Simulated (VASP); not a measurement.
Crystal: Li3As.

```
Li As
1.0
     4.34147    0.00000    0.00000
    -2.17074    3.75982    0.00000
     0.00000    0.00000    7.74561
Li As
6 2
Direct
  0.00000 0.00000 0.25000
  0.00000 0.00000 0.75000
  0.33333 0.66667 0.58521
  0.66667 0.33333 0.08521
  0.66667 0.33333 0.41479
  0.33333 0.66667 0.91479
  0.33333 0.66667 0.25000
  0.66667 0.33333 0.75000
```

The cell comes from a database or a generator and needn't be the stable form of this composition.

| Item | Value |
| --- | --- |
| Program | VASP 6.6.1 |
| Task | relaxation of cell and atoms |
| Functional | PBE |
| Dispersion | D3(BJ) |
| Potentials or basis | VASP PAW PBE potentials, release 64 (Li_sv, As) |
| Cutoff | 600 eV |
| k mesh | 9 × 9 × 4 |
| Occupations | gaussian, width 0.02 eV |
| Spin | no spin polarisation |

At the start: pressure -2.5 GPa; volume 15.80 Å³/atom.

Q: How do energy, volume and symmetry change on relaxing?

A: Over 5 steps the energy falls by 8.8 meV/atom and the volume is 14.74 Å³/atom (-6.8 %); space group P6_3/mmc (No. 194, to 0.05 Å).

The path:
```tsv
step	energy change (eV)	largest force (eV/Å)	pressure (GPa)	volume (Å³)
1	0.0000	0.0233	-2.48	126.43
2	-0.0528	0.0054	-1.29	122.00
3	-0.0697	0.0118	-0.10	118.23
4	-0.0698	0.0133	0.01	117.92
5	-0.0701	0.0084	0.00	117.89
```

Final structure:
```cif
data_structure
_symmetry_space_group_name_H-M 'P 1'
_symmetry_Int_Tables_number 1
_cell_length_a 4.2453
_cell_length_b 4.2453
_cell_length_c 7.5535
_cell_angle_alpha 90.000
_cell_angle_beta 90.000
_cell_angle_gamma 120.000
_cell_volume 117.89
loop_
_atom_site_label
_atom_site_type_symbol
_atom_site_fract_x
_atom_site_fract_y
_atom_site_fract_z
_atom_site_occupancy
Li1 Li 0.00000 0.00000 0.25000 1
Li2 Li 0.00000 0.00000 0.75000 1
Li3 Li 0.33333 0.66667 0.58503 1
Li4 Li 0.66667 0.33333 0.08503 1
Li5 Li 0.66667 0.33333 0.41497 1
Li6 Li 0.33333 0.66667 0.91497 1
As1 As 0.33333 0.66667 0.25000 1
As2 As 0.66667 0.33333 0.75000 1
```

Caveat: the cutoff is under 1.25 times the usual one of these potentials, so pressure, stress and relaxed cells hold a basis-set (Pulay) error.

The PBE+D3(BJ) cell relaxation behind this (8 atoms in its input) took 4.9 min of wall time on one MPI rank of Intel Xeon 6975P-C (Granite Rapids). Launch command: `mpirun -np 1 vasp_std > vasp.out`. The host was shared, so the time is rough.
